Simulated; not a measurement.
Crystal: Au.

```
CELL_PARAMETERS angstrom
2.90000 0.00000 0.00000
-1.45000 2.51147 0.00000
0.00000 0.00000 4.88000
ATOMIC_POSITIONS crystal
Au 0.66667 0.33333 0.25000
Au 0.33333 0.66667 0.75000
```

This isn't the form of Au at room conditions, which is fcc.

Program: an electronic-structure code. Alike in all runs: task band structure; potentials or basis all-electron LAPW, scalar-relativistic; no spin polarisation; cell as given; k mesh 11 × 11 × 6; cutoff (eV) 245; smearing fermi-dirac 0.05 eV; basis error allowed 0.001 eV/atom.

Q: Order these runs on this cell by their pressure, lowest first.
A. level r2SCAN
B. level LDA
C. level PBEsol

A: B (-10.8 GPa), C (-6.5 GPa), A (-1.7 GPa).

Not every run made on this cell is shown here.

Time and hardware: 3 timed runs behind this (inputs of 2 atoms) took 42 to 53 s of wall time each, on one thread of Arm Neoverse V1. The hosts were shared with other jobs. The program was a development build.
